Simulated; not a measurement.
Runs of the program on Yb. The structure is cubic, space group Fm-3m (No. 225). Conventional cell: a = 5.486 Å, b = 5.486 Å, c = 5.486 Å, α = 90.00°, β = 90.00°, γ = 90.00°. Yb (site symmetry m-3m) has 12 Yb at 3.88 Å as nearest neighbours.

```csv
task,level,potentials or basis,U,cell,k mesh,cutoff (eV),smearing,gap on the mesh (eV),pressure (GPa),moment (μB),relaxed volume (Å³/atom)
single point,RPBE,"all-electron LAPW, scalar-relativistic",-,as given,8 × 8 × 8,171,gaussian 0.02 eV,none,-1.0,0.00,-
density of states,PBEsol+U,"all-electron LAPW, scalar-relativistic",Yb f U = 6 eV,as given,8 × 8 × 8,171,fermi-dirac 0.05 eV,none,-1.5,0.00,-
band structure,PBE,"all-electron LAPW, scalar-relativistic",-,as given,8 × 8 × 8,171,fermi-dirac 0.05 eV,-,-2.1,0.00,-
band structure,PBEsol,"all-electron LAPW, non-relativistic",-,as given,8 × 8 × 8,125,fermi-dirac 0.05 eV,-,1.4,0.00,-
band structure,PBEsol,"all-electron LAPW, scalar-relativistic",-,as given,8 × 8 × 8,171,fermi-dirac 0.05 eV,-,-3.3,0.00,-
density of states,PBEsol+U,"all-electron LAPW, scalar-relativistic",Yb f U = 2 eV,as given,8 × 8 × 8,171,fermi-dirac 0.05 eV,none,-2.5,0.00,-
band structure,LDA,"all-electron LAPW, scalar-relativistic",-,as given,8 × 8 × 8,171,fermi-dirac 0.05 eV,-,(a),0.00,-
relaxation of cell and atoms,BLYP,"all-electron LAPW, scalar-relativistic",-,relaxed,6 × 6 × 6,-,fermi-dirac 0.05 eV,-,0.0,0.00,37.69
density of states,PBEsol+U,"all-electron LAPW, scalar-relativistic",Yb f U = 4 eV,as given,8 × 8 × 8,171,fermi-dirac 0.05 eV,none,-1.9,0.00,-
density of states,PBEsol+U,"all-electron LAPW, scalar-relativistic",Yb f U = 8 eV,as given,8 × 8 × 8,171,fermi-dirac 0.05 eV,none,(b),0.00,-
single point,PBEsol,"all-electron LAPW, scalar-relativistic",-,as given,8 × 8 × 8,171,gaussian 0.1 eV,none,-3.3,0.00,-
relaxation of cell and atoms,LDA,"all-electron LAPW, scalar-relativistic",-,relaxed,6 × 6 × 6,-,fermi-dirac 0.05 eV,-,0.0,0.00,30.00
```

Alike in all rows: spin collinear, ferromagnetic start; basis error allowed 0.001 eV/atom.

Q: Fill in the values left out.

A: (a) -4.4; (b) -1.2.

Caveats: an open f shell can end in a state above the lowest; spin-orbit coupling is left out, which moves the levels of the heavy elements; the magnetic state may not be the lowest (some runs); U is the effective U less J, on atomic orbitals that reach past the spheres (some runs); the k mesh is thin for a metal, which can move the energy by tens of meV per atom (some runs); relativity is left out, which matters for the heavier elements (some runs); the volume moved by over 15 % (some runs).

A k mesh can miss the band edges, and the runs leave out spin-orbit coupling on Yb.

A gap of «none» marks a metal or a gap under the smearing width.

Not every run made on this cell is shown here.

Timing: 12 timed runs behind this took 4.5 to 82 s of wall time each (median 19 s), on 2 threads of various AMD EPYC, Arm Neoverse and Intel Xeon processors. For example: LDA band structure, 4.5 s; PBE band structure, 4.8 s; PBEsol band structure (2 runs), 4.5 to 10 s each; BLYP cell relaxation, 18 s; LDA cell relaxation, 20 s; RPBE single point, 24 s. Launch command: `dft run input.yaml --threads 2 --pin off --max-ram 6144MiB --backend cpu --events-out ev --progress --plain --runs-dir out`. The times give a sense of scale, and aren't a controlled comparison. The hosts were shared, and the program was a development build.
